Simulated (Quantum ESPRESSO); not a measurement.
MnAu:

```
CELL_PARAMETERS angstrom
3.20776 0.00000 0.00000
0.00000 3.20776 0.00000
0.00000 0.00000 3.20776
ATOMIC_POSITIONS crystal
Au 0.00000 0.00000 0.00000
Mn 0.50000 0.50000 0.50000
```

The cell comes from a database or a generator and needn't be the stable form of this composition.

Base run:

```yaml
Program: Quantum ESPRESSO 7.5
Functional: PBEsol
Potentials_or_basis: GBRV 1.5 PBEsol
Cutoff: 612 eV
Density_cutoff: 4898 eV
k_mesh: 8 × 8 × 8
Occupations: fermi-dirac, width 0.05 eV
Spin: collinear spin, ferromagnetic start
Starting_moments: "[0.0, 4.0] μB"
Hubbard_terms: Au d U = 8 eV, Mn d U = 8 eV
```

Its results: band gap on the k mesh none (metal or under the smearing width); pressure 15.9 GPa; net moment 4.86 μB per cell; site moments Au +0.02; Mn +4.64 μB.

Question: After a change of settings the same cell gave: band gap on the k mesh none (metal or under the smearing width); pressure 4.2 GPa; net moment 4.56 μB per cell; site moments Au +0.05; Mn +4.37 μB. Which change was it?
A. hubbard terms from Au d U = 8 eV, Mn d U = 8 eV to none
B. hubbard terms from Au d U = 8 eV, Mn d U = 8 eV to Au d U = 3 eV, Mn d U = 3 eV
C. hubbard terms from Au d U = 8 eV, Mn d U = 8 eV to Au d U = 5 eV, Mn d U = 5 eV

Answer: B.

Caveats: the U is typed as a test and isn't derived for this compound.

Wall time of the runs with 2 atoms in the input: PBEsol single point, 14 s; PBEsol+U single point (7 runs), 10 to 15 s each. They ran on 2 MPI ranks of AMD EPYC 9R45 (Zen 5). The times give a sense of scale, and aren't a controlled comparison. The hosts were shared, so the times are rough.
